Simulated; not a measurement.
Runs of the program on NbCo2. Symmetry: Fd-3m, No. 227, cubic system. Conventional cell: a = 6.774 Å, b = 6.774 Å, c = 6.774 Å, α = 90.00°, β = 90.00°, γ = 90.00°. Nb (site symmetry -43m) has 12 Co at 2.81 Å and 4 Nb at 2.93 Å as nearest neighbours. Co (site symmetry -3m) has 6 Co at 2.39 Å as nearest neighbours.

```tsv
spin	fixed moment (μB)	pressure (GPa)	moment (μB)
collinear, program default start	0.0	-13.1	0.00
collinear, ferromagnetic start	8.0	(b)	8.00
collinear, ferromagnetic start	10.0	3.1	10.00
collinear, ferromagnetic start	6.0	(a)	6.00
collinear, ferromagnetic start	2.0	-12.2	2.00
```

Alike in all rows: task single point; level PBEsol; potentials or basis built-in PAW; cell as given; k mesh 6 × 6 × 6; cutoff (eV) 420; smearing fermi-dirac 0.05 eV.

Task: Fill in the values left out.

Result: (a) -6.6; (b) -2.3.

Caveats: the total moment is fixed, so each spin has its own Fermi level; the PAW data sets come from PBE, with cores solved anew for the run's functional, which leaves a small shift of forces and pressure; the thresholds are loose for stress.

Timing: 5 timed runs behind this (PBEsol single point; inputs of 6 atoms) took 1.3 to 2.7 s of wall time each (median 2.4 s), on 2 threads of AMD EPYC 9R45 (Zen 5). The hosts were shared with other jobs. The program was a development build.
